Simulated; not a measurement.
# In2Au (Fm-3m): the equilibrium volume

At what volume is In2Au (Fm-3m) free of pressure?

Program: an electronic-structure code. Level of theory: DFT PBE, scalar-relativistic, plane waves, PAW. These are calculated values, not measurements.

### Step 1. The system as given

Symmetry: Fm-3m, No. 225, cubic system. The conventional cell has a = 6.524 Å, b = 6.524 Å, c = 6.524 Å, α = 90.00°, β = 90.00°, γ = 90.00°. Around In (site symmetry -43m) lie 4 Au at 2.82 Å. Au (site symmetry m-3m) is surrounded by 8 In at 2.82 Å.

Coordinates:

```xyz
3
Lattice="0.0000 3.2618 3.2618 3.2618 0.0000 3.2618 3.2618 3.2618 0.0000" Properties=species:S:1:pos:R:3 pbc="T T T"
In    1.6309    1.6309    1.6309
In    4.8927    4.8927    4.8927
Au    0.0000    0.0000    0.0000
```

### Step 2. The first run

input.yaml

```yaml
crystal:
  lattice:
    - [0.0, 3.2618007438, 3.2618007438]
    - [3.2618007438, 0.0, 3.2618007438]
    - [3.2618007438, 3.2618007438, 0.0]
  atoms:
    - { symbol: In, position: [0.25, 0.25, 0.25] }
    - { symbol: In, position: [0.75, 0.75, 0.75] }
    - { symbol: Au, position: [0.0, 0.0, 0.0] }
basis:
  ecutwfc: 420
  ecutrho_ratio: 4
kpoints:
  mp_grid: { grid: [10, 10, 10] }
hamiltonian:
  xc: pbe
scf:
  occupations: { method: gaussian, width: 0.05 }
output:
  forces: true
  stress: true
  eigenvalues: true
```

On the command line:

```bash
> dft run input.yaml --threads 8 --pin off --max-ram 15360MiB --backend cpu --events-out ev --progress --plain --runs-dir out
```

What it wrote (excerpt; [...] marks lines left out):

```text
Warning: RAYON_NUM_THREADS=8 ignored (pool sized by the plan → 8); use --threads N
[...]
Pseudopotentials: kind: paw
Pseudopotential: In, paw, valence charge 13, recommended cutoff 420 eV (normal), In.paw
Pseudopotential: Au, paw, valence charge 19, recommended cutoff 420 eV (normal), Au.paw
Functional definition: PBE
[...]
Crystal: 3 atoms, lattice volume = 69.407 Å³
Basis set: ecut = 420 eV, 1363 PW (Γ), exchange–correlation on 64×64×64 points (8 copies of the dense FFT grid, shifted against one another)
Bands: 27, of which v1, the nominal top of the filled ones, is band 23 counted from 1 (22 counted from 0)
Symmetry: 48 space group operations
Space group: Fm-3m (ITA 225), of the structure as read, at distance tolerance 4.1e-5 Å
k-points: 47 of 1000
[...]
SCF iter   1: F=—  HF=-24345.671653 eV  |F-HF|=—  |Δ(HF+E_count)|=         —  Δρ=1.12e-3  dr2=9.07e-4  ethr=1.77e-3  ⟨swp⟩=6.2  Hψ=5245  notcnv=0
[...]
SCF iter   6: F=-24345.672758 eV  HF=-24345.672758 eV  |F-HF|=1.17e-8  |Δ(HF+E_count)|=   1.07e-7  Δρ=4.77e-6  dr2=9.93e-9  ethr=2.22e-10  ⟨swp⟩=6.9  Hψ=5583  notcnv=0
[...]
SCF converged after 6 iterations
Free energy (F): -24345.672758 eV
[...]
E sigma→0 (E₀):  -24345.671471 eV
Entropy (-TS):   -0.002574 eV (-0.858 meV/atom)
Fermi energy:    12.825767 eV
[...]
--- Forces (eV/Å), atoms counted from 1 ---
  atom   1  In     0.00000000    -0.00000000     0.00000000
  atom   2  In     0.00000000    -0.00000000    -0.00000000
  atom   3  Au    -0.00000000     0.00000000    -0.00000000
[...]
--- Stress (GPa, compression-positive) ---
        4.745646       0.000000       0.000000
       -0.000000       4.745646       0.000000
       -0.000000       0.000000       4.745646
  P = ⅓ Tr σ = 4.7456 GPa (47.456 kbar)
--- Band table (eV; the first three rows and the last of 47) ---
  k-point 0: bands = ["-93.6005", "-45.0197", "-45.0197", "-45.0197", "-2.0971", "-2.0971", "-1.9475", "-1.9475", "-1.9475", "-1.6780", "-1.6780", "-1.6780", "-1.4829", "-1.4829", "2.8774", "7.2065", "7.2065", "7.2065", "8.0505", "8.0505", "13.0983", "15.8964", "15.8964", "15.8964", [...]
[...]
```

Wall time 0.85 s (8 threads of Arm Neoverse V1, shared host); peak memory 0.47 GiB.

Result: volume 23.136 Å³/atom, pressure 4.75 GPa, no gap.

### Step 3. Stepping to 23.868 Å³/atom

input.yaml, as its differences from that of step 2:

```diff
@@ -2,5 +2,5 @@
   lattice:
-    - [0.0, 3.2618007438, 3.2618007438]
-    - [3.2618007438, 0.0, 3.2618007438]
-    - [3.2618007438, 3.2618007438, 0.0]
+    - [0.0, 3.2958427825, 3.2958427825]
+    - [3.2958427825, 0.0, 3.2958427825]
+    - [3.2958427825, 3.2958427825, 0.0]
   atoms:
```

On the command line:

```bash
> dft run input.yaml --threads 8 --pin off --max-ram 15360MiB --backend cpu --events-out ev --progress --plain --runs-dir out
```

What it wrote (excerpt; [...] marks lines left out):

```text
Warning: RAYON_NUM_THREADS=8 ignored (pool sized by the plan → 8); use --threads N
[...]
[... 4 set-up lines as earlier in the session ...]
[...]
Crystal: 3 atoms, lattice volume = 71.603 Å³
Basis set: ecut = 420 eV, 1411 PW (Γ), exchange–correlation on 64×64×64 points (8 copies of the dense FFT grid, shifted against one another)
Bands: 27, of which v1, the nominal top of the filled ones, is band 23 counted from 1 (22 counted from 0)
[... 1 set-up line as earlier in the session ...]
Space group: Fm-3m (ITA 225), of the structure as read, at distance tolerance 4.2e-5 Å
k-points: 47 of 1000
[...]
SCF iter   1: F=—  HF=-24345.721450 eV  |F-HF|=—  |Δ(HF+E_count)|=         —  Δρ=1.23e-3  dr2=9.12e-4  ethr=1.77e-3  ⟨swp⟩=6.2  Hψ=5222  notcnv=0
[...]
SCF iter   6: F=-24345.722460 eV  HF=-24345.722460 eV  |F-HF|=1.07e-9  |Δ(HF+E_count)|=   2.01e-7  Δρ=5.24e-6  dr2=1.66e-8  ethr=2.22e-10  ⟨swp⟩=4.6  Hψ=5964  notcnv=0
[...]
SCF converged after 6 iterations
Free energy (F): -24345.722460 eV
[...]
E sigma→0 (E₀):  -24345.721281 eV
Entropy (-TS):   -0.002358 eV (-0.786 meV/atom)
Fermi energy:    12.291955 eV
[...]
--- Forces (eV/Å), atoms counted from 1 ---
  atom   1  In     0.00000000     0.00000000     0.00000000
  atom   2  In     0.00000000     0.00000000     0.00000000
  atom   3  Au    -0.00000000     0.00000000    -0.00000000
[...]
--- Stress (GPa, compression-positive) ---
        2.598739      -0.000000      -0.000000
       -0.000000       2.598739      -0.000000
       -0.000000      -0.000000       2.598739
  P = ⅓ Tr σ = 2.5987 GPa (25.987 kbar)
--- Band table (eV; the first three rows and the last of 47) ---
[... band rows left out ...]
[...]
```

Wall time 0.89 s (8 threads of Arm Neoverse V1, shared host); peak memory 0.47 GiB.

Result: volume 23.868 Å³/atom, pressure 2.60 GPa, metallic.

### Step 4. Stepping to 24.958 Å³/atom

input.yaml, as its differences from that of step 3:

```diff
@@ -2,5 +2,5 @@
   lattice:
-    - [0.0, 3.2958427825, 3.2958427825]
-    - [3.2958427825, 0.0, 3.2958427825]
-    - [3.2958427825, 3.2958427825, 0.0]
+    - [0.0, 3.3452935833, 3.3452935833]
+    - [3.3452935833, 0.0, 3.3452935833]
+    - [3.3452935833, 3.3452935833, 0.0]
   atoms:
```

On the command line:

```bash
> dft run input.yaml --threads 8 --pin off --max-ram 15360MiB --backend cpu --events-out ev --progress --plain --runs-dir out
```

What it wrote (excerpt; [...] marks lines left out):

```text
Warning: RAYON_NUM_THREADS=8 ignored (pool sized by the plan → 8); use --threads N
[...]
[... 4 set-up lines as earlier in the session ...]
[...]
Crystal: 3 atoms, lattice volume = 74.874 Å³
Basis set: ecut = 420 eV, 1459 PW (Γ), exchange–correlation on 64×64×64 points (8 copies of the dense FFT grid, shifted against one another)
Bands: 27, of which v1, the nominal top of the filled ones, is band 23 counted from 1 (22 counted from 0)
[... 2 set-up lines as earlier in the session ...]
k-points: 47 of 1000
[...]
SCF iter   1: F=—  HF=-24345.746259 eV  |F-HF|=—  |Δ(HF+E_count)|=         —  Δρ=1.36e-3  dr2=1.11e-3  ethr=1.77e-3  ⟨swp⟩=6.1  Hψ=5239  notcnv=0
[...]
SCF iter   6: F=-24345.747075 eV  HF=-24345.747075 eV  |F-HF|=4.22e-10  |Δ(HF+E_count)|=   5.89e-8  Δρ=2.54e-6  dr2=6.31e-9  ethr=2.22e-10  ⟨swp⟩=6.0  Hψ=5381  notcnv=0
[...]
SCF converged after 6 iterations
Free energy (F): -24345.747075 eV
[...]
E sigma→0 (E₀):  -24345.746179 eV
Entropy (-TS):   -0.001793 eV (-0.598 meV/atom)
Fermi energy:    11.553406 eV
[...]
--- Forces (eV/Å), atoms counted from 1 ---
  atom   1  In     0.00000000     0.00000000     0.00000000
  atom   2  In     0.00000000     0.00000000    -0.00000000
  atom   3  Au    -0.00000000     0.00000000     0.00000000
[...]
--- Stress (GPa, compression-positive) ---
       -0.046456       0.000000      -0.000000
        0.000000      -0.046456       0.000000
        0.000000      -0.000000      -0.046456
  P = ⅓ Tr σ = -0.0465 GPa (-0.465 kbar)
--- Band table (eV; the first three rows and the last of 47) ---
[... band rows left out ...]
[...]
```

Run time: 0.9 s. Hardware: 8 threads of Arm Neoverse V1, shared host; peak memory 0.48 GiB.

This gives: volume 24.958 Å³/atom, pressure -0.05 GPa, metallic.

### Step 5. The way to zero pressure

```tsv
step	level	mesh	relaxed	volume (Å³/atom)	pressure (GPa)
2	PBE	10×10×10	nothing	23.136	4.75
3	PBE	10×10×10	nothing	23.868	2.60
4	PBE	10×10×10	nothing	24.958	-0.05
```

The cell before and after:

| cell as typed | before | after | change |
| --- | --- | --- | --- |
| a (Å) | 4.613 | 4.731 | +2.6 % |
| b (Å) | 4.613 | 4.731 | +2.6 % |
| c (Å) | 4.613 | 4.731 | +2.6 % |
| volume (Å³/atom) | 23.136 | 24.958 | +7.9 % |
| shortest distance (Å) | 2.825 | 2.897 | +2.6 % |
| space group | Fm-3m | Fm-3m | same |

### Step 6. Outcome

| quantity | value |
| --- | --- |
| volume | 24.958 Å³/atom |
| pressure | -0.05 GPa |
| conventional cell | a = 6.691 Å, b = 6.691 Å, c = 6.691 Å, α = 90.00°, β = 90.00°, γ = 90.00° |
| gap on the mesh | none (metal) |

In words: From the first run shown, the volume went from 23.14 to 24.96 Å³/atom (+7.9 %) in 3 runs, where the pressure is zero within 0.05 GPa. Spin–orbit coupling is left out, though the cell holds Au; in elements this heavy it can shift levels and gaps by tenths of an eV.
